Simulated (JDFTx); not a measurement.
# Si (Fd-3m) in JDFTx: notebook

Aim: see how the results for Si move with the level of theory and the settings. Levels: LDA, PBEsol. Tasks: band structure.

Program: JDFTx 1.7.0 (patched build). These are calculated values, not measurements. Logs are shortened: lines on timing, memory, paths and dates and some standing lists are left out, and cuts for length are marked. The log counts tension as positive stress, the text compression.

### Step 1. Starting point

The structure is cubic, space group Fd-3m (No. 227). The conventional cell has a = 5.444 Å, b = 5.444 Å, c = 5.444 Å, α = 90.00°, β = 90.00°, γ = 90.00°. Si (site symmetry -43m) is surrounded by 4 Si at 2.36 Å.

### Step 2. Band structure, LDA

Contents of bands.in:

```
lattice \
    0.0000000000     2.7218511865     2.7218511865 \
    2.7218511865     0.0000000000     2.7218511865 \
    2.7218511865     2.7218511865     0.0000000000
latt-scale 1.889726124626 1.889726124626 1.889726124626
coords-type Lattice
ion Si     0.5000000000     0.5000000000     0.5000000000 1
ion Si     0.7500000000     0.7500000000     0.7500000000 1

ion-species pseudo/Si.upf
elec-cutoff 16 128
elec-ex-corr lda-PW
elec-smearing Fermi 0.0018374661
elec-n-bands 9
electronic-minimize nIterations 30 energyDiffThreshold 1e-06
davidson-band-ratio 1.3
forces-output-coords Cartesian
include path.kpoints
symmetries none
fix-electron-density run.$VAR

dump-name bands.$VAR
dump End Ecomponents EigStats BandEigs Kpoints Forces
```

Contents of path.kpoints:

```
kpoint +0.0000000000 +0.0000000000 +0.0000000000 0.020000000000
kpoint +0.0714285714 +0.0000000000 +0.0714285714 0.020000000000
kpoint +0.1428571429 +0.0000000000 +0.1428571429 0.020000000000
kpoint +0.2142857143 +0.0000000000 +0.2142857143 0.020000000000
kpoint +0.2857142857 +0.0000000000 +0.2857142857 0.020000000000
kpoint +0.3571428571 +0.0000000000 +0.3571428571 0.020000000000
kpoint +0.4285714286 +0.0000000000 +0.4285714286 0.020000000000
kpoint +0.5000000000 +0.0000000000 +0.5000000000 0.020000000000
kpoint +0.5000000000 +0.0833333333 +0.5833333333 0.020000000000
kpoint +0.5000000000 +0.1666666667 +0.6666666667 0.020000000000
kpoint +0.5000000000 +0.2500000000 +0.7500000000 0.020000000000
kpoint +0.4375000000 +0.3125000000 +0.7500000000 0.020000000000
kpoint +0.3750000000 +0.3750000000 +0.7500000000 0.020000000000
kpoint +0.3281250000 +0.3281250000 +0.6562500000 0.020000000000
kpoint +0.2812500000 +0.2812500000 +0.5625000000 0.020000000000
kpoint +0.2343750000 +0.2343750000 +0.4687500000 0.020000000000
kpoint +0.1875000000 +0.1875000000 +0.3750000000 0.020000000000
kpoint +0.1406250000 +0.1406250000 +0.2812500000 0.020000000000
kpoint +0.0937500000 +0.0937500000 +0.1875000000 0.020000000000
kpoint +0.0468750000 +0.0468750000 +0.0937500000 0.020000000000
kpoint +0.0000000000 +0.0000000000 +0.0000000000 0.020000000000
kpoint +0.0833333333 +0.0833333333 +0.0833333333 0.020000000000
kpoint +0.1666666667 +0.1666666667 +0.1666666667 0.020000000000
kpoint +0.2500000000 +0.2500000000 +0.2500000000 0.020000000000
kpoint +0.3333333333 +0.3333333333 +0.3333333333 0.020000000000
kpoint +0.4166666667 +0.4166666667 +0.4166666667 0.020000000000
kpoint +0.5000000000 +0.5000000000 +0.5000000000 0.020000000000
kpoint +0.5250000000 +0.4500000000 +0.5250000000 0.020000000000
kpoint +0.5500000000 +0.4000000000 +0.5500000000 0.020000000000
kpoint +0.5750000000 +0.3500000000 +0.5750000000 0.020000000000
kpoint +0.6000000000 +0.3000000000 +0.6000000000 0.020000000000
kpoint +0.6250000000 +0.2500000000 +0.6250000000 0.020000000000
kpoint +0.5625000000 +0.2500000000 +0.6875000000 0.020000000000
kpoint +0.5000000000 +0.2500000000 +0.7500000000 0.020000000000
kpoint +0.5000000000 +0.2916666667 +0.7083333333 0.020000000000
kpoint +0.5000000000 +0.3333333333 +0.6666666667 0.020000000000
kpoint +0.5000000000 +0.3750000000 +0.6250000000 0.020000000000
kpoint +0.5000000000 +0.4166666667 +0.5833333333 0.020000000000
kpoint +0.5000000000 +0.4583333333 +0.5416666667 0.020000000000
kpoint +0.5000000000 +0.5000000000 +0.5000000000 0.020000000000
kpoint +0.4791666667 +0.4791666667 +0.5416666667 0.020000000000
kpoint +0.4583333333 +0.4583333333 +0.5833333333 0.020000000000
kpoint +0.4375000000 +0.4375000000 +0.6250000000 0.020000000000
kpoint +0.4166666667 +0.4166666667 +0.6666666667 0.020000000000
kpoint +0.3958333333 +0.3958333333 +0.7083333333 0.020000000000
kpoint +0.3750000000 +0.3750000000 +0.7500000000 0.020000000000
kpoint +0.6250000000 +0.2500000000 +0.6250000000 0.020000000000
kpoint +0.5833333333 +0.1666666667 +0.5833333333 0.020000000000
kpoint +0.5416666667 +0.0833333333 +0.5416666667 0.020000000000
kpoint +0.5000000000 +0.0000000000 +0.5000000000 0.020000000000
```

Potentials or basis: PseudoDojo-SR-LDA-0.4.1-standard with smoothed tails.

The run is started by

```console
$ jdftx -c 1 -i bands.in -o bands.out
```

Log:

```text
*************** JDFTx 1.7.0 (patched build) ***************

Input parsed successfully to the following command list (including defaults):
[... the input with its defaults ...]

---------- Initializing the Grid ----------
R =
[            0      5.14355      5.14355  ]
[      5.14355            0      5.14355  ]
[      5.14355      5.14355            0  ]
unit cell volume = 272.157
G =
[  -0.610783   0.610783   0.610783  ]
[   0.610783  -0.610783   0.610783  ]
[   0.610783   0.610783  -0.610783  ]
Minimum fftbox size, Smin = [  40  40  40  ]
Chosen fftbox size, S = [  40  40  40  ]

---------- Initializing tighter grid for wavefunction operations ----------
R =
[            0      5.14355      5.14355  ]
[      5.14355            0      5.14355  ]
[      5.14355      5.14355            0  ]
unit cell volume = 272.157
G =
[  -0.610783   0.610783   0.610783  ]
[   0.610783  -0.610783   0.610783  ]
[   0.610783   0.610783  -0.610783  ]
Minimum fftbox size, Smin = [  28  28  28  ]
Chosen fftbox size, S = [  28  28  28  ]

---------- Exchange Correlation functional ----------
Initalized Slater LDA exchange.
Initalized Perdew-Wang LDA correlation.

---------- Setting up pseudopotentials ----------
Width of ionic core gaussian charges (only for fluid interactions / plotting) set to 0

Reading pseudopotential file 'pseudo/Si.upf':
  'Si' pseudopotential, 'SLA  PW   NOGX NOGC' functional
  Generated using ONCVPSP code by D. R. Hamann
  4 valence electrons, 2 orbitals, 6 projectors, 1001 radial grid points, with lMax = 2
    3S    l: 0   occupation:  2.0   eigenvalue: -0.399800
    3P    l: 1   occupation:  2.0   eigenvalue: -0.152981
  Core radius for overlap checks: 1.86 bohrs.

Initialized 1 species with 2 total atoms.

Folded 50 k-points by 1x1x1 to 50 k-points.

---------- Setting up k-points, bands, fillings ----------
No reducable k-points.
Computing the number of bands and number of electrons
Calculating initial fillings.
nElectrons:   8.000000   nBands: 9   nStates: 50

----- Setting up reduced wavefunction bases (one per k-point) -----
average nbasis = 833.600 , ideal nbasis = 831.943

---------- Setting up ewald sum ----------
Optimum gaussian width for ewald sums = 2.336113 bohr.
Real space sum over 1331 unit cells with max indices [  5  5  5  ]
Reciprocal space sum over 2197 terms with max indices [  6  6  6  ]

---------- Allocating electronic variables ----------
Reading n from file 'run.n' ... done
Initializing wave functions:  linear combination of atomic orbitals
Note: number of bands (9) exceeds available atomic orbitals (8)

----------- Band structure minimization -------------
Minimization will be done independently for each quantum number.

---- Minimization of quantum number:     0  [ +0.0000000 +0.0000000 +0.0000000 ]  0.040000000 ----
BandDavidson: Iter:   0  Eband: +0.107469646427529
BandDavidson: Iter:   1  Eband: +0.093539180842205  dEband: -1.393047e-02
BandDavidson: Iter:   2  Eband: +0.090513625688674  dEband: -3.025555e-03
BandDavidson: Iter:   3  Eband: +0.088991042726236  dEband: -1.522583e-03
[... 838 lines of inner loops ...]
BandDavidson: Iter:   8  Eband: +0.094679845207665  dEband: -1.964731e-06
BandDavidson: Iter:   9  Eband: +0.094679000375606  dEband: -8.448321e-07
BandDavidson: Converged (dEband<1.000000e-06)
	FillingsUpdate:  mu: +0.229594713  nElectrons: 8.000000
WARNING: these k-points are no uniform mesh, so that mu and the fillings of partly filled bands are only those of these points: take mu from the calculation that made the density or potential.

Dumping 'bands.eigStats' ...
	eMin: -0.218649 at state 20 ( [ +0.000000 +0.000000 +0.000000 ] spin 0 )
	HOMO: +0.219121 at state 20 ( [ +0.000000 +0.000000 +0.000000 ] spin 0 )
	mu  : +0.229595
	LUMO: +0.237273 at state 6 ( [ +0.428571 +0.000000 +0.428571 ] spin 0 )
	eMax: +0.641615 at state 6 ( [ +0.428571 +0.000000 +0.428571 ] spin 0 )
	HOMO-LUMO gap: +0.018152
	Optical gap  : +0.093005 at state 20 ( [ +0.000000 +0.000000 +0.000000 ] spin 0 )
Done!
[note: mu, HOMO and LUMO in a band run belong to the points of the path alone and aren't those of the crystal]
```

Wall time 7.3 s (1 thread of Arm Neoverse V1, shared host); peak memory 0.09 GiB.

Results:

| Item | Value |
| --- | --- |
| Band gap along the path | 0.49 eV, indirect (least direct gap 2.53 eV) |

Levels at the corners of the path, in eV from the valence-band top:
```
point  band 1  band 2  band 3  band 4  band 5  band 6
    Γ  -11.91    0.00    0.00    0.00    2.53    2.53
    X   -7.80   -7.80   -2.83   -2.83    0.63    0.63
    W   -7.64   -7.64   -3.84   -3.84    4.20    4.20
    K   -8.21   -7.21   -4.29   -2.41    1.12    4.05
    Γ  -11.91    0.00    0.00    0.00    2.53    2.53
    L   -9.60   -6.96   -1.19   -1.19    1.39    3.31
    U   -8.21   -7.21   -4.29   -2.41    1.12    4.05
    W   -7.64   -7.64   -3.84   -3.84    4.20    4.20
    L   -9.60   -6.96   -1.19   -1.19    1.39    3.31
    K   -8.21   -7.21   -4.29   -2.41    1.12    4.05
    U   -8.21   -7.21   -4.29   -2.41    1.12    4.05
    X   -7.80   -7.80   -2.83   -2.83    0.63    0.63
```

### Step 3. Band structure, PBEsol

bands.in: that of step 2 with these lines changed.

```diff
@@ -10,4 +10,4 @@
 ion-species pseudo/Si.upf
-elec-cutoff 16 128
-elec-ex-corr lda-PW
+elec-cutoff 18 144
+elec-ex-corr gga-PBEsol
 elec-smearing Fermi 0.0018374661
```

path.kpoints is that of step 2.

Potentials or basis: PseudoDojo-SR-PBEsol-0.4.1-standard with smoothed tails.

The run is started by

```console
$ jdftx -c 1 -i bands.in -o bands.out
```

Run time: 7.9 s. Hardware: 1 thread of Arm Neoverse V1, shared host; peak memory 0.1 GiB.

The run converged. Its results:

```yaml
Band_gap_along_the_path: 0.47 eV, indirect (least direct gap 2.51 eV)
```

Levels at the corners of the path, in eV from the valence-band top:
```csv
point,band 2,band 3,band 4,band 5,band 6
Γ,0.00,0.00,0.00,2.51,2.51
X,-7.81,-2.86,-2.86,0.61,0.61
W,-7.64,-3.88,-3.88,4.18,4.18
K,-7.22,-4.33,-2.43,1.10,4.04
Γ,0.00,0.00,0.00,2.51,2.51
L,-6.98,-1.20,-1.20,1.43,3.28
U,-7.22,-4.33,-2.43,1.10,4.04
W,-7.64,-3.88,-3.88,4.18,4.18
L,-6.98,-1.20,-1.20,1.43,3.28
K,-7.22,-4.33,-2.43,1.10,4.04
U,-7.22,-4.33,-2.43,1.10,4.04
X,-7.81,-2.86,-2.86,0.61,0.61
```

### Step 4. The reference run

An earlier run on the cell as given: functional PBEsol; potentials or basis PseudoDojo-SR-PBEsol-0.4.1-standard with smoothed tails; cutoff 490 eV; density cutoff 3918 eV; k mesh 8 × 8 × 8; occupations fermi-dirac, width 0.05 eV; no spin polarisation.

* Pressure: -0.6 GPa
* Band gap on the k mesh: 0.52 eV, indirect (least direct gap 2.51 eV)
